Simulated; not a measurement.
# RuF3: the cost of one run

Computed with an electronic-structure code (DFT r2SCAN, PAW, plane waves, scalar-relativistic, unless a step's input says otherwise).

## Step 1: The system as given

Symmetry: R-3c, No. 167, trigonal system. The conventional cell has a = 4.967 Å, b = 4.967 Å, c = 13.756 Å, α = 90.00°, β = 90.00°, γ = 120.00°. Around Ru (site symmetry -3) lie 6 F at 1.98 Å. F (site symmetry 2) is surrounded by 2 Ru at 1.98 Å.

Structure file:

```xyz
8
Lattice="2.4833 1.4337 4.5852 -2.4833 1.4337 4.5852 0.0000 -2.8675 4.5852" Properties=species:S:1:pos:R:3 pbc="T T T"
Ru    0.0000    0.0000    0.0000
Ru    0.0000    0.0000    6.8778
F     0.7450    1.4337    8.0241
F    -1.6142   -0.0717    8.0241
F     0.8692   -1.3621    8.0241
F    -0.7450   -1.4337    5.7315
F     1.6142    0.0717    5.7315
F    -0.8692    1.3621    5.7315
```

Labels such as F8 number the atoms in the order of the input file.

Planned first: parallel moments, plain SCF; opposed moments +-, plain SCF; no spin polarisation; spin on, no moments given (the program may seed its own), plain SCF. Further starts follow from what these give.

“Plain SCF” means no search for lower states. Ends within 0.2 meV/atom and 0.1 μB count as one state.

The total moment includes the space between the atomic spheres.

## Step 2: Parallel moments, plain SCF

input.yaml

```yaml
crystal:
  lattice:
    - [2.48331476, 1.43374244, 4.58519266]
    - [-2.48331476, 1.43374244, 4.58519266]
    - [0.0, -2.86748489, 4.58519266]
  atoms:
    - { symbol: Ru, position: [0.0, 0.0, 0.0], spin: 2.0 }
    - { symbol: Ru, position: [0.5, 0.5, 0.5], spin: 2.0 }
    - { symbol: F, position: [0.9, 0.6, 0.25] }
    - { symbol: F, position: [0.25, 0.9, 0.6] }
    - { symbol: F, position: [0.6, 0.25, 0.9] }
    - { symbol: F, position: [0.1, 0.4, 0.75] }
    - { symbol: F, position: [0.75, 0.1, 0.4] }
    - { symbol: F, position: [0.4, 0.75, 0.1] }
magnetization:
  spin_polarized: true
hamiltonian:
  xc: r2scan
  pseudopotentials: { kind: paw }
basis:
  ecutwfc: 500
kpoints:
  mp_grid: { grid: [4, 4, 4] }
scf:
  occupations: { method: fermi_dirac, width: 0.02 }
  lower_state_search: "off"
output:
  forces: true
  stress: true
```

**Question.** How long does this run take on 2 threads of an Arm CPU, shared host, and how much memory does it need?

About 24 s, with a peak of 0.72 GiB.
